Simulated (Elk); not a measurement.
# TlCl under changes of volume

One of the cells (28.179 Å³/atom); the others are scaled copies at fixed shape and fractional positions:

```
Tl Cl
1.0
     3.83400    0.00000    0.00000
     0.00000    3.83400    0.00000
     0.00000    0.00000    3.83400
Tl Cl
1 1
Direct
  0.00000 0.00000 0.00000
  0.50000 0.50000 0.50000
```

| Quantity | Value |
| --- | --- |
| Program | Elk 11.2.3 (patched build) |
| Functional | PBE |
| Potentials or basis | APW+lo converged |
| rgkmax | 10 |
| k mesh | 7 × 7 × 7 |
| Occupations | fermi-dirac, width 0.05 eV |
| Spin | no spin polarisation |

```tsv
volume (Å³/atom)	energy over the lowest point (meV/atom)	gap on the mesh (eV)
26.488	29.35	2.46
27.052	18.98	2.49
27.615	11.14	2.51
28.179	5.56	2.54
28.743	1.98	2.57
29.306	?	?
29.870	0.00	2.62
```

**Question.** What does the run at 29.306 Å³/atom give?

**Answer.** Energy over the lowest point 0.19 meV/atom; gap on the mesh 2.59 eV.

Worked out: A Birch-Murnaghan fit of order 3 (a polynomial in V^(-2/3)) to the other rows has its minimum at 29.66 Å³/atom with B0 = V·E''(V) = 22 GPa and B' = 5.0. It gives 0.19 meV/atom at 29.306 Å³/atom, against the run's 0.19. A straight line through the other rows of the gap, of slope 1.33 eV per unit of ln V (its deformation potential), gives 2.59 eV, against the run's 2.59.

Energies are extrapolated to zero smearing.

Caveats: spin-orbit coupling is left out, which as a rule narrows the gap of such compounds by several tenths of an eV; an odd mesh through Γ misses points on the zone boundary, where band edges often lie.

Run times: 7 timed runs behind this (PBE equation of state; inputs of 2 atoms) needed 19 to 23 s of wall time each (median 20 s), on 4 threads of Arm Neoverse V1. Launch command: `OMP_NUM_THREADS=4 elk`. The hosts were shared with other jobs, which can slow a run.
